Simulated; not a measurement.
# LaSe (Fm-3m) in the unnamed code: a series of runs

The runs below take LaSe through band structure, with HSE06, HSE03, HSEsol.

All numbers are computed with the unnamed code; they aren't measurements. Logs are shortened: lines on timing, memory, paths and dates and some standing lists are left out, and cuts for length are marked.

## 1. The structure

Symmetry: Fm-3m, No. 225, cubic system. The conventional cell has a = 6.060 Å, b = 6.060 Å, c = 6.060 Å, α = 90.00°, β = 90.00°, γ = 90.00°. La (site symmetry m-3m) has 6 Se at 3.03 Å as nearest neighbours. Around Se (site symmetry m-3m) lie 6 La at 3.03 Å.

## 2. Band structure, HSE06

input reads:

```
crystal:
  lattice:
    - [0.0, 3.03, 3.03]
    - [3.03, 0.0, 3.03]
    - [3.03, 3.03, 0.0]
  atoms:
    - { symbol: La, position: [0.0, 0.0, 0.0] }
    - { symbol: Se, position: [0.5, 0.5, 0.5] }
hamiltonian:
  xc: hse06
  pseudopotentials: { kind: paw }
kpoints:
  mp_grid: { grid: [4, 4, 4] }
  band_path:
    path:
      - [[0.0, 0.0, 0.0], [0.5, 0.0, 0.5], [0.5, 0.25, 0.75], [0.375, 0.375, 0.75], [0.0, 0.0, 0.0], [0.5, 0.5, 0.5], [0.625, 0.25, 0.625], [0.5, 0.25, 0.75], [0.5, 0.5, 0.5], [0.375, 0.375, 0.75]]
      - [[0.625, 0.25, 0.625], [0.5, 0.0, 0.5]]
    npoints: 4
scf:
  occupations: { method: fermi_dirac, width: 0.05 }
  n_extra_bands: 6
output:
  forces: true
  stress: true
  eigenvalues: true
  fatbands: false
```

Potentials or basis: unnamed-code PAW.

The log of the run:

```text
Warning: output.stress: scf.convergence.dr2_threshold = 1e-7 eV (the SCF's general default) is looser than the 2e-10 eV advised for a printed stress (1e-10 eV for each atom of the cell: 2). What an SCF threshold leaves in a stress goes as its square root, and in the free energy as the threshold itself, and one threshold admits the most on a small cell: of the crystals measured, under no hybrid functional and no lock of the moments, on runs that ended without the residual-converged pass, on stresses that held no estimate of that error, the worst erred by over 100 MPa in a component at 1e-7 eV an atom and by under 5 at 1e-10. Set scf.convergence.dr2_threshold to 2e-10 eV or tighter. The threshold is an SCF's pass mark: one that does not reach it within its budget of iterations ends unconverged, or closes short of it on a stop that the run arms, and scf.convergence.dr2_threshold's page says what that costs each kind of run
Warning: output.stress: scf.exx.energy_threshold = 1e-6 eV is looser than the 2e-8 eV advised for a stress under a hybrid functional (1e-8 eV for each atom of the cell: 2). Every SCF of the exchange loop can meet its threshold on dr2 while the loop round them stops early: no threshold on dr2 bounds what that leaves in the stress. Set scf.exx.energy_threshold to 2e-8 eV or tighter. The threshold is the loop's pass mark: a loop that does not reach it within its budget of cycles ends unconverged, and scf.exx.energy_threshold's page has the law
scf.n_extra_bands = 6 over 14 filled bands (N_el = 27.0): the run solves 20 bands
GPUs: using 1 of 1 available (devices: 1).
Engine: dft, x86_64-unknown-linux-gnu
Pseudopotentials: kind: paw
Pseudopotential: La, paw, valence charge 11, recommended cutoff 420 eV (normal), La.paw
Pseudopotential: Se, paw, valence charge 16, recommended cutoff 420 eV (normal), Se.paw
Functional definition: HSE06
  parameter a = 0.25
  parameter omega = 0.11/bohr
  exchange = pbe_x - a*pbe_x_sr(omega) + a*exact_x_sr(omega)
  correlation = pbe_c
device memory: the entry about to start is reckoned to put 0.7 GiB on a device that reports 74.0 GiB free (of which the cap on the GPU budget leaves the run 18.0 GiB)
GPU FFT provider: cuFFT
GPU libraries: cuBLAS 13.8.2, cuFFT 12.4.0, cuSOLVER 12.3.4
Crystal: 2 atoms, lattice volume = 55.636 Å³
Basis set: ecut = 420 eV, 1067 PW (Γ), exchange–correlation on 60×60×60 points (8 copies of the dense FFT grid, shifted against one another)
Bands: 20, of which v1, the nominal top of the filled ones, is band 14 counted from 1 (13 counted from 0)
Symmetry: 48 space group operations
Space group: Fm-3m (ITA 225), of the structure as read, at distance tolerance 3.8e-5 Å
k-points: 8 of 64
Non-local potential: La, projectors of the file, l = 0: 3, l = 1: 2, l = 2: 2, l = 3: 3
Non-local potential: Se, projectors of the file, l = 0: 2, l = 1: 2, l = 2: 3, l = 3: 1
PAW form: soft (Blöchl's): semilocal exchange-correlation on the pseudo side does not see the compensation charge
PAW frozen core: La, regenerated for the run's functional, and the local potential with it (the file was generated under x = pbe(κ = 0.804, μ = 0.2195149727645171), c = pbe(β = 0.06672455060314922))
PAW frozen core: Se, regenerated for the run's functional, and the local potential with it (the file was generated under x = pbe(κ = 0.804, μ = 0.2195149727645171), c = pbe(β = 0.06672455060314922))
PAW one-centre angular grid: La, 590 points (default); XC on 64 Gauss nodes
PAW one-centre angular grid: Se, 590 points (default); XC on 64 Gauss nodes
Initial density: superposition of atomic densities (neutral atoms: chi_scale 0, normalization atom), corrected by the library's trained network
Initial wavefunctions: pseudopotential atomic-orbital guess
GPU buffer pool allocated for 27000 grid points (all kernels)
GPU transforms: local potential and band sums: pruned to the plane-wave sphere, on 30×30×30
Functional: x = pbe(κ = 0.804, μ = 0.2195149727645171), c = pbe(β = 0.06672455060314922), warm-up for x = pbe(κ = 0.804, μ = 0.2195149727645171) + 0.25 (exact − pbe) at short range (hse, ω = 0.20786987370883472 Å⁻¹), c = pbe(β = 0.06672455060314922); HSE06 as pw.x's `hse` composes it (authors' and Libxc's form: `xc: wpbeh`)
SCF iter   1: F=—  HF=-11723.160861 eV  |F-HF|=—  |Δ(HF+E_count)|=         —  Δρ=1.96e-3  dr2=2.53e-3  ethr=1.77e-3  ⟨swp⟩=5.0  Hψ=659  notcnv=0
preconditioner: auto → none  [insulator: Δε(μ)=0.452 eV  Ē_g=11.770 eV  σ=0.050 eV  W_gap=0.96  n_scr=14 (ndim 8)  ℏωp=19.3 eV  f_vac=0.000  D(μ)=0.61/eV (n_scr^D=0)]
iter 2 solved again at ethr=6.00e-7 eV; its pass at ethr=9.38e-6 eV (dr2=1.62e-4 eV) is discarded
SCF iter   2: F=—  HF=-11723.160529 eV  |F-HF|=—  |Δ(HF+E_count)|=   3.32e-4  Δρ=5.37e-4  dr2=1.65e-4  ethr=6.00e-7  ⟨swp⟩=3.5  Hψ=869  notcnv=0
SCF iter   3: F=—  HF=-11723.160548 eV  |F-HF|=—  |Δ(HF+E_count)|=   1.87e-5  Δρ=2.54e-4  dr2=2.56e-5  ethr=6.00e-7  ⟨swp⟩=4.8  Hψ=335  notcnv=0
SCF iter   4: F=—  HF=-11723.160564 eV  |F-HF|=—  |Δ(HF+E_count)|=   1.65e-5  Δρ=1.17e-4  dr2=5.11e-6  ethr=9.49e-8  ⟨swp⟩=4.1  Hψ=326  notcnv=0
SCF iter   5: F=—  HF=-11723.160570 eV  |F-HF|=—  |Δ(HF+E_count)|=   5.44e-6  Δρ=2.28e-5  dr2=2.98e-7  ethr=1.89e-8  ⟨swp⟩=3.8  Hψ=324  notcnv=0
SCF iter   6: F=-11723.160570 eV  HF=-11723.160570 eV  |F-HF|=2.54e-8  |Δ(HF+E_count)|=   2.11e-7  Δρ=6.27e-6  dr2=2.56e-8  ethr=1.10e-9  ⟨swp⟩=4.2  Hψ=424  notcnv=0
SCF 1 converged in 6 iterations: F = -11723.160570 eV  dr2 = 2.56e-8
device memory: the entry about to start is reckoned to put 1.3 GiB on a device that reports 72.9 GiB free (of which the cap on the GPU budget leaves the run 18.0 GiB)
GPU FFT provider: cuFFT
GPU libraries: cuBLAS 13.8.2, cuFFT 12.4.0, cuSOLVER 12.3.4
Initial density: handed on by an earlier stage of this run
Initial wavefunctions: those handed on with the density
GPU buffer pool allocated for 27000 grid points (all kernels)
GPU transforms: local potential and band sums: pruned to the plane-wave sphere, on 30×30×30
Functional: x = pbe(κ = 0.804, μ = 0.2195149727645171) + 0.25 (exact − pbe) at short range (hse, ω = 0.20786987370883472 Å⁻¹), c = pbe(β = 0.06672455060314922); HSE06 as pw.x's `hse` composes it (authors' and Libxc's form: `xc: wpbeh`)
Exchange kernel: α = 0.2500, screened, ω = 0.2079 Å⁻¹, Wigner–Seitz truncation, v(0) = 1034.9802 eV·Å³, q-mesh 4×4×4, nearest image of the exchange supercell L = 17.14 Å, pair-density grid 15×15×15, without the augmentation charges, whose exchange is taken in its separable form by FFT convolution over the k-point mesh (sized by the pseudopotential files, 24×24×24 at the most), smooth part of the exact exchange by density-matrix convolution in up to 1.46 GiB of GPU memory as planned if the GPU has room (build and FFT work areas not counted)
Frozen-core exchange: fock
iter 1 solved again at ethr=7.09e-5 eV; its pass at ethr=1.00e-1 eV (dr2=1.91e-2 eV) is discarded
SCF iter   1: F=—  HF=-11729.421675 eV  |F-HF|=—  |Δ(HF+E_count)|=         —  Δρ=7.79e-3  dr2=6.91e-2  ethr=7.09e-5  ⟨swp⟩=7.2  Hψ=998  notcnv=0
eigensolver tolerance schedule calibrated: the retry pair's looser diagonalisation under-reported the residual by θ = 0.70 (0.22/decade); ethr = c·dr2/N_el runs at the constant in force after the calibration composes with the one it found (an armed cap, an earlier calibration), c = 2.1e-2
preconditioner: auto → none  [insulator: Δε(μ)=0.547 eV  Ē_g=14.674 eV  σ=0.050 eV  W_gap=0.96  n_scr=14 (ndim 8)  ℏωp=19.2 eV  f_vac=0.000  D(μ)=0.60/eV (n_scr^D=0)]
SCF iter   2: F=—  HF=-11729.388457 eV  |F-HF|=—  |Δ(HF+E_count)|=   3.32e-2  Δρ=2.91e-3  dr2=4.65e-3  ethr=4.77e-5  ⟨swp⟩=6.0  Hψ=641  notcnv=0
SCF iter   3: F=—  HF=-11729.402621 eV  |F-HF|=—  |Δ(HF+E_count)|=   1.42e-2  Δρ=1.48e-3  dr2=8.28e-4  ethr=3.02e-6  ⟨swp⟩=5.9  Hψ=603  notcnv=0
SCF iter   4: F=—  HF=-11729.402274 eV  |F-HF|=—  |Δ(HF+E_count)|=   3.47e-4  Δρ=6.36e-4  dr2=9.40e-5  ethr=6.19e-7  ⟨swp⟩=5.1  Hψ=550  notcnv=0
SCF iter   5: F=—  HF=-11729.402276 eV  |F-HF|=—  |Δ(HF+E_count)|=   1.82e-6  Δρ=1.11e-4  dr2=4.87e-5  ethr=6.13e-8  ⟨swp⟩=3.8  Hψ=400  notcnv=0
SCF iter   6: F=—  HF=-11729.402824 eV  |F-HF|=—  |Δ(HF+E_count)|=   5.48e-4  Δρ=2.32e-4  dr2=5.92e-5  ethr=2.77e-9  ⟨swp⟩=8.0  Hψ=789  notcnv=0
SCF iter   7: F=-11729.402802 eV  HF=-11729.402802 eV  |F-HF|=6.74e-8  |Δ(HF+E_count)|=   2.26e-5  Δρ=1.25e-5  dr2=5.58e-7  ethr=2.77e-9  ⟨swp⟩=5.5  Hψ=655  notcnv=0
SCF 2 stopped early in 7 iterations: F = -11729.402802 eV  dr2 = 5.58e-7
hybrid outer 1: dexx = +1.789e-2 eV, tail = 7.93e-5 eV
GPU FFT provider: cuFFT
GPU libraries: cuBLAS 13.8.2, cuFFT 12.4.0, cuSOLVER 12.3.4
GPU buffer pool allocated for 27000 grid points (all kernels)
GPU transforms: local potential and band sums: pruned to the plane-wave sphere, on 30×30×30
Exchange kernel: α = 0.2500, screened, ω = 0.2079 Å⁻¹, Wigner–Seitz truncation, v(0) = 1034.9802 eV·Å³, q-mesh 4×4×4, nearest image of the exchange supercell L = 17.14 Å, pair-density grid 15×15×15, without the augmentation charges, whose exchange is taken in its separable form by FFT convolution over the k-point mesh (sized by the pseudopotential files, 24×24×24 at the most), smooth part of the exact exchange by density-matrix convolution in up to 1.46 GiB of GPU memory as planned if the GPU has room (build and FFT work areas not counted)
Frozen-core exchange: fock
SCF iter   1: F=—  HF=-11729.402272 eV  |F-HF|=—  |Δ(HF+E_count)|=         —  Δρ=3.16e-5  dr2=2.86e-7  ethr=1.47e-6  ⟨swp⟩=6.9  Hψ=467  notcnv=0
preconditioner: auto → none  [insulator: Δε(μ)=0.540 eV  Ē_g=14.314 eV  σ=0.050 eV  W_gap=0.96  n_scr=14 (ndim 8)  ℏωp=19.2 eV  f_vac=0.000  D(μ)=0.60/eV (n_scr^D=0)]
SCF iter   2: F=—  HF=-11729.402273 eV  |F-HF|=—  |Δ(HF+E_count)|=   9.70e-7  Δρ=1.60e-5  dr2=7.66e-8  ethr=7.43e-10  ⟨swp⟩=8.6  Hψ=704  notcnv=0  defer=1
SCF iter   3: F=—  HF=-11729.402273 eV  |F-HF|=—  |Δ(HF+E_count)|=   5.22e-9  Δρ=7.96e-6  dr2=1.30e-8  ethr=2.05e-10  ⟨swp⟩=3.9  Hψ=338  notcnv=0
SCF iter   4: F=-11729.402273 eV  HF=-11729.402273 eV  |F-HF|=7.09e-11  |Δ(HF+E_count)|=   5.02e-9  Δρ=3.27e-7  dr2=3.83e-9  ethr=3.44e-11  ⟨swp⟩=3.8  Hψ=326  notcnv=0
SCF 3 converged in 4 iterations: F = -11729.402273 eV  dr2 = 3.83e-9
  Residual-converged pass: ⟨swp⟩=3.2  Hψ=359  notcnv=0  max |occ|·‖R‖ = 2.3e-6 eV (tolerance 2.4e-6 eV)  dr2=3.95e-9  dr2_onsite=2.68e-11  max |Δocc| = 1.2e-13
hybrid outer 2: dexx = +6.810e-7 eV, tail = 1.99e-8 eV, Δε = 3.82e-3 eV (about 1.07e-4 eV left of the loop's levels)
device memory: the entry about to start is reckoned to put 0.4 GiB on a device that reports 69.4 GiB free (of which the cap on the GPU budget leaves the run 18.0 GiB)
NSCF: frozen V_eff on 42 k-points, pencils in batches of 32, up to order 88
hybrid SCF converged: 2 outer / 11 inner (+6 warm-up), last move |dexx| = 6.81e-7 eV, tail = 1.99e-8 eV
Stability not checked: this state was not tested for a lower state beside it, because the functional holds exact exchange (a hybrid, or Hartree-Fock), whose exchange loop this test does not read (fock_operator; see scf.lower_state_search)
Free energy (F): -11729.402273 eV
Frozen-core exchange: fock
Harris-Foulkes:  -11729.402273 eV  (|F-HF|=7.09e-11)
Internal energy: -11729.395751 eV  (E = F + TS)
E sigma→0 (E₀):  -11729.399012 eV
Entropy (-TS):   -0.006522 eV (-3.261 meV/atom)
Fermi energy:    12.138996 eV
--- Per-component energies (eV) ---
  E_band       = -441.854975
  E_kinetic    = 311.881868
  E_local      = -2806.315491  (includes V_loc(G=0)·N_el)
  E_nonlocal   = -503.021462
  E_hartree    = 1355.030879
  E_xc         = -197.946939
  E_vxc        = -199.144282  (∫ρ·V_xc dr)
  E_exx        = -90.285349  (= α·E_x^exact, valence–valence)
  E_paw        = -7288.158613  (= ΣΔE_a)
  E_vpaw       = 225.254639  (= ΣTr[D̂ρ^β])
  E_aug_tail   = -0.000622  (compensation charges beyond the density's cutoff)
  E_ewald      = -2509.338985
  E_core_change = -1.241042  (= ΣΔE_core)
  E_smearing   = -0.006522  (= −TS)
  E_closure    = 0.000004  (closes the sum)
  Σ components = -11729.402273   (vs F -11729.402273, Δ=0.00e0)
--- Forces (eV/Å), atoms counted from 1 ---
  atom   1  La     0.00000000     0.00000000    -0.00000000
  atom   2  Se    -0.00000000     0.00000000    -0.00000000
  max |Σ_I F_I| component: 1.24e-29 eV/Å
--- Stress (GPa, compression-positive) ---
        0.630053       0.000000       0.000000
       -0.000000       0.630053       0.000000
        0.000000      -0.000000       0.630053
  P = ⅓ Tr σ = 0.6301 GPa (6.301 kbar)
--- Band table (eV; the first three rows and the last of 8) ---
  k-point 0: bands = ["-40.4220", "-40.4220", "-40.4153", "-40.4153", "-40.4153", "-23.9655", "-6.3883", "-6.3883", "-6.3883", "-3.5627", "8.7425", "8.7425", "8.7425", "12.5223", "12.5223", "12.5223", "13.5053", "13.5053", "13.7071", "14.9339"]
  k-point 1: bands = ["-40.4219", "-40.4219", "-40.4152", "-40.4152", "-40.4152", "-23.9365", "-7.0239", "-6.4050", "-6.4050", "-2.7344", "6.9499", "7.7132", "7.7132", "12.7585", "13.4648", "13.4648", "15.1347", "15.1347", "15.6347", "15.9372"]
  k-point 2: bands = ["-40.4219", "-40.4219", "-40.4152", "-40.4152", "-40.4152", "-23.9072", "-7.4879", "-6.4210", "-6.4210", "-2.0439", "5.7075", "7.0175", "7.0175", "14.1285", "15.2241", "15.2241", "15.2980", "15.4224", "15.4224", "15.7344"]
  k-point 7: bands = ["-40.4219", "-40.4219", "-40.4152", "-40.4152", "-40.4151", "-23.8880", "-6.8174", "-6.7964", "-6.7964", "-2.8387", "6.9761", "7.7788", "7.7788", "13.0703", "13.0703", "15.4289", "15.5936", "15.6050", "15.6050", "15.8931"]
```

Wall time 35 s (1 × NVIDIA H100 80GB HBM3 with 2 threads of AMD EPYC 7R13 (Zen 3), shared host); peak memory 1.8 GiB.

What came out:

| Item | Value |
| --- | --- |
| Free energy | -11729.4023 eV |
| Pressure | 0.6 GPa |
| Band gap on the k mesh | none (metal or under the smearing width) |

Levels at the corners of the path, in eV from the Fermi level:
```tsv
point	band 11	band 12	band 13	band 14	band 15	band 16
Γ	-3.40	-3.40	-3.40	0.38	0.38	0.38
X	-4.41	-3.66	-3.66	-1.91	2.67	3.33
W	-5.16	-4.36	-4.36	0.93	0.93	3.29
K	-4.98	-4.43	-4.41	-0.31	2.68	2.98
Γ	-3.40	-3.40	-3.40	0.38	0.38	0.38
L	-6.43	-5.12	-5.12	1.99	3.09	3.09
U	-4.98	-4.43	-4.41	-0.31	2.68	2.98
W	-5.16	-4.36	-4.36	0.93	0.93	3.29
L	-6.43	-5.12	-5.12	1.99	3.09	3.09
K	-4.98	-4.43	-4.41	-0.31	2.68	2.98
U	-4.98	-4.43	-4.41	-0.31	2.68	2.98
X	-4.41	-3.66	-3.66	-1.91	2.67	3.33
```

Caveat: the k mesh is coarse (spacing up to 0.45 Å⁻¹), so the values aren't converged, least of all with exact exchange; the magnetic or orbital state may not be the lowest; spin-orbit coupling is left out, which moves the levels of the heavy elements; the PAW data sets come from PBE, with cores solved anew for the run's functional, which leaves a small shift of forces and pressure; the thresholds are loose for stress.

## 3. Band structure, HSE03

Edit input of step 2 so:

```diff
@@ -9,3 +9,3 @@
 hamiltonian:
-  xc: hse06
+  xc: { exchange: pbe, correlation: pbe, exx: { coeff: 0.25, omega: 0.3 } }
   pseudopotentials: { kind: paw }
@@ -26 +26,5 @@
   fatbands: false
+  write_density: true
+  write_potential: true
+  elf: true
+  volumetric_format: npy
```

Potentials or basis: unnamed-code PAW.

It took 52 s on 1 × NVIDIA H100 80GB HBM3 with 2 threads of AMD EPYC 7R13 (Zen 3), shared host; peak memory 1.8 GiB.

It converged, with:

```yaml
Free_energy: -11729.3718 eV
Pressure: 0.8 GPa
Band_gap_on_the_k_mesh: none (metal or under the smearing width)
```

Levels at the corners of the path, in eV from the Fermi level:
```
point  band 10  band 11  band 12  band 13  band 14  band 15  band 16  band 17
    Γ   -15.51    -3.29    -3.29    -3.29     0.31     0.31     0.31     1.27
    X   -15.31    -4.27    -3.55    -3.55    -1.82     2.56     3.18     3.25
    W   -14.80    -5.02    -4.22    -4.22     0.89     0.89     3.15     3.31
    K   -14.83    -4.83    -4.29    -4.28    -0.30     2.56     2.85     3.19
    Γ   -15.51    -3.29    -3.29    -3.29     0.31     0.31     0.31     1.27
    L   -14.01    -6.26    -4.98    -4.98     1.91     2.95     2.95     3.05
    U   -14.83    -4.83    -4.29    -4.28    -0.30     2.56     2.85     3.19
    W   -14.80    -5.02    -4.22    -4.22     0.89     0.89     3.15     3.31
    L   -14.01    -6.26    -4.98    -4.98     1.91     2.95     2.95     3.05
    K   -14.83    -4.83    -4.29    -4.28    -0.30     2.56     2.85     3.19
    U   -14.83    -4.83    -4.29    -4.28    -0.30     2.56     2.85     3.19
    X   -15.31    -4.27    -3.55    -3.55    -1.82     2.56     3.18     3.25
```

Caveat: the k mesh is coarse (spacing up to 0.45 Å⁻¹), so the values aren't converged, least of all with exact exchange; the magnetic or orbital state may not be the lowest; spin-orbit coupling is left out, which moves the levels of the heavy elements; the PAW data sets come from PBE, with cores solved anew for the run's functional, which leaves a small shift of forces and pressure; the thresholds are loose for stress.

(Part 1 of 2 ends here.)
